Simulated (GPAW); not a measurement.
# GaAs (F-43m) in GPAW: a series of runs

One crystal, GaAs, is run at these levels: PBE, LDA; tasks: single point, relaxation of cell and atoms.

All numbers are computed with GPAW 26.7.0; they aren't measurements. Logs are shortened: lines on timing, memory, paths and dates and some standing lists are left out, and cuts for length are marked. The log counts tension as positive stress, the text compression.

**Experimental background.**

“Evidence of valence band perturbations in GaAsN/GaAs(001): A combined variable-angle spectroscopic ellipsometry and modulated photoreflectance investigation”, 2008, arxiv:0805.2212 reports, for a bulk crystal of GaAs at 300 K: band gap 1.418 ± 0.005 eV (direct).

The results are compared with them further down.

## 1. The crystal as given

Symmetry: F-43m, No. 216, cubic system. The conventional cell has a = 5.654 Å, b = 5.654 Å, c = 5.654 Å, α = 90.00°, β = 90.00°, γ = 90.00°. Around As (site symmetry -43m) lie 4 Ga at 2.45 Å. Around Ga (site symmetry -43m) lie 4 As at 2.45 Å.

## 2. Single point, PBE

run.py

```python
from ase import Atoms
from ase.dft.bandgap import bandgap
from ase.io import write
from ase.units import Bohr, GPa
from gpaw import GPAW, PW
from gpaw.elf import elf_from_dft_calculation

atoms = Atoms(['As', 'Ga'],
              cell=[[0.0, 2.82685, 2.82685],
                    [2.82685, 0.0, 2.82685],
                    [2.82685, 2.82685, 0.0]],
              scaled_positions=[[0.75, 0.75, 0.75],
                                [0.0, 0.0, 0.0]],
              pbc=True)

calc = GPAW(mode=PW(600),
            xc='PBE',
            kpts={'size': (8, 8, 8), 'gamma': True},
            occupations={'name': 'methfessel-paxton', 'order': 0, 'width': 0.011},
            nbands=11,
            convergence={'density': 1e-05, 'energy': 1e-05},
            maxiter=150,
            txt='gpaw.txt')
atoms.calc = calc
energy = atoms.get_potential_energy()
forces = atoms.get_forces()
stress = atoms.get_stress()
calc.write('gs.gpw')
write('result.traj', atoms)
print(f'Energy: {energy:.6f} eV')
print('Forces (eV/A):')
print(forces.round(4))
print('Stress (GPa):', (stress / GPa).round(3))
print('Fermi level:', round(calc.get_fermi_level(), 4), 'eV')
print(f'Gap: {bandgap(calc)[0]:.4f} eV, direct: {bandgap(calc, direct=True)[0]:.4f} eV')

# fields on the real-space grid
write('density.cube', atoms, data=calc.get_pseudo_density() * Bohr**3)
write('potential.cube', atoms, data=calc.get_electrostatic_potential())
write('elf.cube', atoms, data=elf_from_dft_calculation(calc).data)
```

Potentials or basis: GPAW PAW data sets (gpaw-data 1.2.1), pw.

The run is started by

```
$ OMP_NUM_THREADS=1 python run.py
```

gpaw.txt:

```text
__  _  _
 | _ |_)|_||  |
 |__||  | ||/\| - 26.7.0

Input parameters:
  mode=PW(ecut=600.0),
  convergence={'density': 1e-05, 'energy': 1e-05},
  kpts=MonkhorstPack(size=(8, 8, 8), gamma=True),
  maxiter=150,
  nbands=11,
  occupations=Occupations(name='methfessel-paxton', order=0, width=0.011),
  xc=XC(name='PBE')

Diagonalizing LCAO Hamiltonian
Converting LCAO to pw mode

                    As

       Ga

Atoms  # Å, Bohr magnetons
|   | symbol |        x |        y |        z |    initial magnetic moments |
|---|--------|----------|----------|----------|-----------------------------|
| 0 |     As | 4.240275 | 4.240275 | 4.240275 | ( 0.0000,  0.0000,  0.0000) |
| 1 |     Ga | 0.000000 | 0.000000 | 0.000000 | ( 0.0000,  0.0000,  0.0000) |

Unit cell  # Å
| periodic |        x |        y |        z |  lengths |    angles |
|----------|----------|----------|----------|----------|-----------|
|      yes | 0.000000 | 2.826850 | 2.826850 | 3.997770 | 60.000000 |
|      yes | 2.826850 | 0.000000 | 2.826850 | 3.997770 | 60.000000 |
|      yes | 2.826850 | 2.826850 | 0.000000 | 3.997770 | 60.000000 |

Number of symmetries: 24
Symmetry operations  # r_c * U_cc + t_c -> r_c
|    | kind |            matrix            |
|----|------|------------------------------|
|  0 |  E   |  1, 0, 0,  0, 1, 0,  0, 0, 1 |
|  1 |  σ   |  1, 0, 0,  0, 0, 1,  0, 1, 0 |
|  2 |  σ   |  1, 0,-1,  0, 1,-1,  0, 0,-1 |
|  3 |  C3  |  1, 0,-1,  0, 0,-1,  0, 1,-1 |
|  4 |  C3  |  1,-1, 0,  0,-1, 1,  0,-1, 0 |
|  5 |  σ   |  1,-1, 0,  0,-1, 0,  0,-1, 1 |
|  6 |  σ   |  0, 1, 0,  1, 0, 0,  0, 0, 1 |
|  7 |  C3  |  0, 1, 0,  0, 0, 1,  1, 0, 0 |
|  8 |  C2  |  0, 1,-1,  1, 0,-1,  0, 0,-1 |
|  9 |  S4  |  0, 1,-1,  0, 0,-1,  1, 0,-1 |
| 10 |  C3  |  0, 0, 1,  1, 0, 0,  0, 1, 0 |
| 11 |  σ   |  0, 0, 1,  0, 1, 0,  1, 0, 0 |
| 12 |  S4  |  0, 0,-1,  1, 0,-1,  0, 1,-1 |
| 13 |  C3  |  0, 0,-1,  0, 1,-1,  1, 0,-1 |
| 14 |  S4  |  0,-1, 1,  1,-1, 0,  0,-1, 0 |
| 15 |  C2  |  0,-1, 1,  0,-1, 0,  1,-1, 0 |
| 16 |  C3  |  0,-1, 0,  1,-1, 0,  0,-1, 1 |
| 17 |  S4  |  0,-1, 0,  0,-1, 1,  1,-1, 0 |
| 18 |  S4  | -1, 1, 0, -1, 0, 1, -1, 0, 0 |
| 19 |  C3  | -1, 1, 0, -1, 0, 0, -1, 0, 1 |
| 20 |  C3  | -1, 0, 1, -1, 1, 0, -1, 0, 0 |
| 21 |  S4  | -1, 0, 1, -1, 0, 0, -1, 1, 0 |
| 22 |  σ   | -1, 0, 0, -1, 1, 0, -1, 0, 1 |
| 23 |  C2  | -1, 0, 0, -1, 0, 1, -1, 1, 0 |

BZ-sampling:
  Number of BZ points: 512
  Number of IBZ points: 29

  Monkhorst-Pack size: [8, 8, 8]
  Monkhorst-Pack shift: [0.0625, 0.0625, 0.0625]

K-points  # in reciprocal-cell coordinates
|     |                                coordinates |     weight |
|-----|--------------------------------------------|------------|
|   0 | (  0.00000000,   0.00000000,   0.00000000) | 0.00195312 |
|   1 | (  0.12500000,   0.12500000,   0.00000000) | 0.01171875 |
|   2 | (  0.12500000,   0.12500000,   0.12500000) | 0.01562500 |
|   3 | (  0.25000000,   0.12500000,   0.12500000) | 0.02343750 |
|   4 | (  0.25000000,   0.25000000,   0.00000000) | 0.01171875 |
|   5 | (  0.25000000,   0.25000000,   0.12500000) | 0.04687500 |
|   6 | (  0.25000000,   0.25000000,   0.25000000) | 0.01562500 |
|   7 | (  0.37500000,   0.25000000,  -0.37500000) | 0.04687500 |
|   8 | (  0.37500000,   0.25000000,   0.12500000) | 0.04687500 |
|   9 | (  0.37500000,   0.25000000,   0.25000000) | 0.04687500 |
| ... |                                            |            |
|  28 | (  0.50000000,   0.50000000,   0.50000000) | 0.00781250 |

Plane wave coefficients: 1540
Cutoff: 600.0 eV

Spin-components: 1 (collinear spins)
Bands:           11
Projectors:      10
Spin-degeneracy: 2
Datatype:        complex128

Parallelization:
  kpt:    1
  domain: 1
  band:   1

Density:
  Valence electrons: 8.0
  Components: 1
  Grid points: [24 24 24]
  Charge: 0.0  # |e|

Potential:
  Grid points: [24 24 24]

species:
  As:
    name:    Arsenic
    Z:       33.0
    valence: 5
    core:    28
    charge:  0.0  # [|e|]
    compensation charges:
      type: gauss
      rc: 0.33  # [Å]
      lmax: 2
    cutoffs:
      filter: 1.87  # [Å]
      core: 2.96  # [Å]
    projectors
    | kind |    occ | energy [eV] | rcut [Å] |
    |------|--------|-------------|----------|
    |   4s |  2.000 |     -14.487 |    1.058 |
    |   4p |  3.000 |      -5.196 |    1.058 |
    |    s |        |      12.725 |    1.058 |
    |    p |        |      22.016 |    1.058 |
    |    d |        |       0.000 |    1.058 |

    Using partial waves for As as LCAO basis

  Ga:
    name:    Gallium
    Z:       31.0
    valence: 3
    core:    28
    charge:  0.0  # [|e|]
    compensation charges:
      type: gauss
      rc: 0.37  # [Å]
      lmax: 2
    cutoffs:
      filter: 2.06  # [Å]
      core: 4.17  # [Å]
    projectors
    | kind |    occ | energy [eV] | rcut [Å] |
    |------|--------|-------------|----------|
    |   4s |  2.000 |      -8.945 |    1.164 |
    |   4p |  1.000 |      -2.580 |    1.164 |
    |    s |        |      18.266 |    1.164 |
    |    p |        |      24.631 |    1.164 |
    |    d |        |       0.000 |    1.164 |

    Using partial waves for Ga as LCAO basis

Reference energy: -114387.645129  # eV

eigensolver:
  PPCG
  Converge bands: occupied
  niter=2

density mixing:
  MSR1-Mixer
  Pratt-step length: 0.05
  Maximum mixing coefficient: 0.75
  Old densities: 10
  SVD Regularization: 0.005
  Good broyden scale: 1.0
  Trust region scale: 1.0
  Backstep threshold: 4.0
  History deletion threshold: 6.0
  Fourier metric: weight=20.0, sigma=0.015

occupation numbers:
  Methfessel-Paxton:
    width: 0.0110  # eV
    order: 0

poisson solver:
  ecut: 4800.0  # eV

xc functional:
  name: PBE with 2 nearest neighbor stencil

convergence criteria:
- Maximum integral of absolute [dens]ity change: 1e-05 electrons / valence electron
- Maximum [total energy] change in last 3 cyles: 1e-05 eV / valence electron
- Maximum integral of absolute [eigenst]ate change: 4e-08 eV^2 / valence electron
maximum number of iterations: 150

SCF iterations
|iter     | |      energy | eigst |  dens |
|---------|-|-------------|-------|-------|
|iter:   1| |   -8.317125 | -0.65 |       |
|iter:   2| |   -8.299841 | -3.03 | -0.89 |
|iter:   3| |   -8.227219 | -2.22 | -0.92 |
|iter:   4| |   -8.228991 | -3.81 | -1.52 |
|iter:   5| |   -8.229243 | -4.71 | -2.05 |
|iter:   6| |   -8.229260 | -6.03 | -2.81 |
|iter:   7| |   -8.229260c| -7.48c| -3.55 |
|iter:   8| |   -8.229260c| -8.54c| -4.10 |
|iter:   9| |   -8.229260c| -9.27c| -5.40c|

Converged in 9 steps
Energy contributions relative to reference atoms: (reference = -114387.645129)

Energy contributions:
  Kinetic:          26.966537
  Coulomb:         -23.856737
  Zero:              0.019554
  External:          0.000000
  Xc:              -11.358615
  Entropy:          -0.000000
  Spinorbit:         0.000000
  ----------------------------
  Free energy:      -8.229260
  Extrapolated:     -8.229260

dipole moment: (-10.964929, -10.964929, -10.964929)  # |e|*Ang

Fermi level: 4.965
Eigenvalues  # (at kpt = [0.000, 0.000, 0.000])
| band index |      eig [eV] | occ [0-2] |
|------------|---------------|-----------|
|          0 |        -7.775 |     2.000 |
|          1 |         4.921 |     2.000 |
|          2 |         4.921 |     2.000 |
|          3 |         4.921 |     2.000 |
|          4 |         5.508 |     0.000 |
|          5 |         8.695 |     0.000 |
|          6 |         8.695 |     0.000 |
|          7 |         8.695 |     0.000 |
|          8 |        12.577 |     0.000 |
|          9 |        15.009 |     0.000 |
|         10 |        15.009 |     0.000 |

Gap: 0.587 eV
Transition (v -> c):
  (s=0, k=0, n=3, [0.00, 0.00, 0.00]) -> (s=0, k=0, n=4, [0.00, 0.00, 0.00])
No difference between direct/indirect transitions

Forces  # eV/Ang
|       x |        y |        z |
|---------|----------|----------|
| 0.00000 |  0.00000 | -0.00000 |  # As   0
| 0.00000 | -0.00000 | -0.00000 |  # Ga   1

Stress tensor  # eV/Ang^3
|         x |         y |         z |
|-----------|-----------|-----------|
| -0.027053 |  0.000000 |  0.000000 |
|  0.000000 | -0.027053 | -0.000000 |
|  0.000000 | -0.000000 | -0.027053 |

# Writing to gs.gpw (mode='')
```

It took 8.8 s on 1 thread of Arm Neoverse V2, shared host; peak memory 0.15 GiB.

What came out:

```
Free energy            : -8.2293 eV
Pressure               : 4.3 GPa
Band gap on the k mesh : 0.59 eV, direct
```

## 3. Relaxation of cell and atoms, PBE

run.py

```python
from ase import Atoms
from ase.filters import FrechetCellFilter
from ase.io import write
from ase.optimize import LBFGS
from gpaw import GPAW, PW

atoms = Atoms(['As', 'Ga'],
              cell=[[0.0, 2.82685, 2.82685],
                    [2.82685, 0.0, 2.82685],
                    [2.82685, 2.82685, 0.0]],
              scaled_positions=[[0.75, 0.75, 0.75],
                                [0.0, 0.0, 0.0]],
              pbc=True)

calc = GPAW(mode=PW(600),
            xc='PBE',
            kpts={'size': (8, 8, 8), 'gamma': True},
            occupations={'name': 'fermi-dirac', 'width': 0.05},
            nbands=11,
            convergence={'density': 1e-05, 'forces': 0.0001},
            maxiter=150,
            txt='gpaw.txt')
atoms.calc = calc
opt = LBFGS(FrechetCellFilter(atoms), trajectory='relax.traj', logfile='-')
done = opt.run(fmax=0.02, steps=100)
calc.write('gs.gpw')
write('result.traj', atoms)
print('Converged:', done)
print('Cell:', atoms.cell.cellpar().round(4))
print('Volume:', round(atoms.get_volume(), 4))
print(atoms.get_scaled_positions().round(5))
```

Potentials or basis: GPAW PAW data sets (gpaw-data 1.2.1), pw.

The run is started by

```
$ OMP_NUM_THREADS=1 python run.py
```

Wall time 31 s (1 thread of Arm Neoverse V2, shared host); peak memory 0.19 GiB.

It converged, with:

```
Free energy                            : -8.2651 eV
Relaxed volume                         : 23.99 Å³/atom
Relaxed cell                           : a = 4.079 Å, b = 4.079 Å, c = 4.079 Å, α = 60.00°, β = 60.00°, γ = 60.00°
Space group after relaxing (to 0.05 Å) : F-43m (No. 216)
Energy gained by relaxing              : 17.8 meV/atom
Ionic steps                            : 4
Pressure after relaxing                : 0.0 GPa
Band gap on the k mesh                 : 0.14 eV, direct
```

Step by step:
```
step  energy change (eV)  largest force (eV/Å)  pressure (GPa)  volume (Å³)
   1              0.0000                0.0000            4.33        45.18
   2             -0.0142                0.0000            3.28        45.77
   3             -0.0355                0.0000            0.25        47.80
   4             -0.0357                0.0000            0.02        47.98
```

Final structure:
```
As Ga
1.0
     0.00000    2.88401    2.88401
     2.88401    0.00000    2.88401
     2.88401    2.88401    0.00000
As Ga
1 1
Direct
  0.75000 0.75000 0.75000
  0.00000 0.00000 0.00000
```

Levels at points of the mesh, in eV from the valence-band top:
| k point | band 1 | band 2 | band 3 | band 4 | band 5 | band 6 | band 7 |
| --- | --- | --- | --- | --- | --- | --- | --- |
| (0.00, 0.00, 0.00) | -12.28 | 0.00 | 0.00 | 0.00 | 0.14 | 3.75 | 3.75 |
| (0.50, 0.50, 0.00) | -10.16 | -6.52 | -2.46 | -2.46 | 1.58 | 1.70 | 9.74 |
| (0.50, 0.50, 0.50) | -10.80 | -6.30 | -1.05 | -1.05 | 0.88 | 4.64 | 4.64 |

Caveat: the real-space grid changes only in steps as the cell moves. Zero-point motion and thermal expansion aren't in these numbers.

## 4. Relaxation of cell and atoms, LDA

run.py

```python
from ase.filters import FrechetCellFilter
from ase.io import read, write
from ase.optimize import LBFGS
from gpaw import GPAW, PW

atoms = read('GaAs.xyz')

calc = GPAW(mode=PW(600),
            xc='LDA',
            kpts={'size': (8, 8, 8), 'gamma': True},
            occupations={'name': 'fermi-dirac', 'width': 0.05},
            nbands=11,
            convergence={'density': 1e-05, 'forces': 0.0001},
            maxiter=150,
            txt='gpaw.txt')
atoms.calc = calc
opt = LBFGS(FrechetCellFilter(atoms), trajectory='relax.traj', logfile='-')
done = opt.run(fmax=0.05, steps=60)
calc.write('gs.gpw')
write('result.traj', atoms)
print('Converged:', done)
print('Cell:', atoms.cell.cellpar().round(4))
print('Volume:', round(atoms.get_volume(), 4))
print(atoms.get_scaled_positions().round(5))
```

GaAs.xyz

```xyz
2
Lattice="0.0000000000 2.8268500000 2.8268500000 2.8268500000 0.0000000000 2.8268500000 2.8268500000 2.8268500000 0.0000000000" Properties=species:S:1:pos:R:3 pbc="T T T"
As     4.2402750000      4.2402750000      4.2402750000
Ga     0.0000000000      0.0000000000      0.0000000000
```

Potentials or basis: the program's PAW data sets (release 1.2.1) made for this functional, pw.

The run is started by

```
$ OMP_NUM_THREADS=1 python run.py
```

Run time: 21 s. Hardware: 1 thread of Arm Neoverse V2, shared host; peak memory 0.17 GiB.

It converged, with:

| Property | Result |
| --- | --- |
| Free energy | -9.6113 eV |
| Relaxed volume | 22.32 Å³/atom |
| Relaxed cell | a = 3.982 Å, b = 3.982 Å, c = 3.982 Å, α = 60.00°, β = 60.00°, γ = 60.00° |
| Space group after relaxing (to 0.05 Å) | F-43m (No. 216) |
| Energy gained by relaxing | 0.7 meV/atom |
| Ionic steps | 3 |
| Pressure after relaxing | 0.0 GPa |
| Band gap on the k mesh | 0.45 eV, direct |

The path:
```tsv
step	energy change (eV)	largest force (eV/Å)	pressure (GPa)	volume (Å³)
1	0.0000	0.0000	-0.87	45.18
2	-0.0006	0.0000	-0.68	45.06
3	-0.0014	0.0000	0.01	44.65
```

Final structure:
```
As Ga
1.0
     0.00000    2.81567    2.81567
     2.81567    0.00000    2.81567
     2.81567    2.81567    0.00000
As Ga
1 1
Direct
  0.75000 0.75000 0.75000
  0.00000 0.00000 0.00000
```

Levels at points of the mesh, in eV from the valence-band top:
| k point | band 1 | band 2 | band 3 | band 4 | band 5 | band 6 | band 7 |
| --- | --- | --- | --- | --- | --- | --- | --- |
| (0.00, 0.00, 0.00) | -12.84 | 0.00 | 0.00 | 0.00 | 0.45 | 3.73 | 3.73 |
| (0.50, 0.50, 0.00) | -10.44 | -6.91 | -2.71 | -2.71 | 1.34 | 1.57 | 10.20 |
| (0.50, 0.50, 0.50) | -11.17 | -6.73 | -1.16 | -1.16 | 0.93 | 4.63 | 4.63 |

Caveat: the real-space grid changes only in steps as the cell moves. A k mesh can miss the band edges.

## 5. Summary

```csv
task,level,potentials or basis,cell,smearing,optimizer,fmax,max steps,convergence,gap on the mesh (eV),pressure (GPa),relaxed volume (Å³/atom)
single point,PBE,"GPAW PAW data sets (gpaw-data 1.2.1), pw",as given,gaussian 0.011 eV,-,-,-,-,0.59,4.3,-
relaxation of cell and atoms,PBE,"GPAW PAW data sets (gpaw-data 1.2.1), pw",relaxed,fermi-dirac 0.05 eV,LBFGS,0.02 eV/Å,100,density=1e-05 forces=0.0001,0.14,0.0,23.99
relaxation of cell and atoms,LDA,"the program's PAW data sets (release 1.2.1) made for this functional, pw",relaxed,fermi-dirac 0.05 eV,LBFGS,0.05 eV/Å,60,density=1e-05 forces=0.0001,0.45,0.0,22.32
```

Alike in all rows: no spin polarisation; k mesh 8 × 8 × 8; cutoff (eV) 600.

Caveats: the real-space grid changes only in steps as the cell moves (some runs).

Absolute energies hang on the potentials; compare differences alone.

## 6. Comparison with measurements

Step 2. Measured gap of GaAs: 1.418 eV (direct; 300 K; “Evidence of valence band perturbations in GaAsN/GaAs(001): A combined variable-angle spectroscopic ellipsometry and modulated photoreflectance investigation”, 2008, arxiv:0805.2212). This calculation gives 0.59 eV (-0.83 eV). 3 values of this kind are on record (1.412 to 1.51 eV); this one was drawn at random among those near their median, those with a stated uncertainty first. Spin-orbit coupling on As, Ga is left out. The value is that of PBE on a finite k mesh, which can miss the band edges, without temperature or zero-point motion. Semilocal functionals fall short of measured gaps as a rule.
